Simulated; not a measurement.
CrB2: the effect of functional

CrB2:

```
CELL_PARAMETERS angstrom
2.90937 0.00000 0.00000
-1.45469 2.51959 0.00000
0.00000 0.00000 3.00733
ATOMIC_POSITIONS crystal
Cr 0.00000 0.00000 0.00000
B 0.66667 0.33333 0.50000
B 0.33333 0.66667 0.50000
```

The cell isn't the ideal one: volume scaled by 0.94.

Alike in all runs:

```yaml
Program: an electronic-structure code
Task: single point
Potentials_or_basis: built-in PAW
k_mesh: 10 × 10 × 9
Occupations: fermi-dirac, width 0.05 eV
Spin: collinear spin, ferromagnetic start
Starting_moments: "[3.0, 0.0, 0.0] μB"
```

| functional | cutoff | pressure (GPa) | moment (μB) |
| --- | --- | --- | --- |
| LDA | 420 eV (not typed: the program's choice for these potentials) | ? | ? |
| PBEsol | 420 eV (not typed: the program's choice for these potentials) | 4.7 | 0.84 |
| r2SCAN | 500 eV (not typed: the program's choice for these potentials) | 18.5 | 1.88 |

Task: What does the run with functional LDA give?

Result: Pressure -4.4 GPa; moment 0.52 μB.

Caveats: a cell with one magnetic atom can't hold antiferromagnetic order, which such compounds often take; the PAW data sets come from PBE, with cores solved anew for the run's functional, which leaves a small shift of forces and pressure; the magnetic or orbital state may not be the lowest (some runs).

Wall time of the runs with 3 atoms in the input: PBEsol single point, 3.7 s; LDA single point, 4.2 s; r2SCAN single point, 7.8 s. They ran on 2 threads of Intel Xeon at 2.7 GHz. The times give a sense of scale, and aren't a controlled comparison. The hosts were shared with other jobs. The program was a development build.
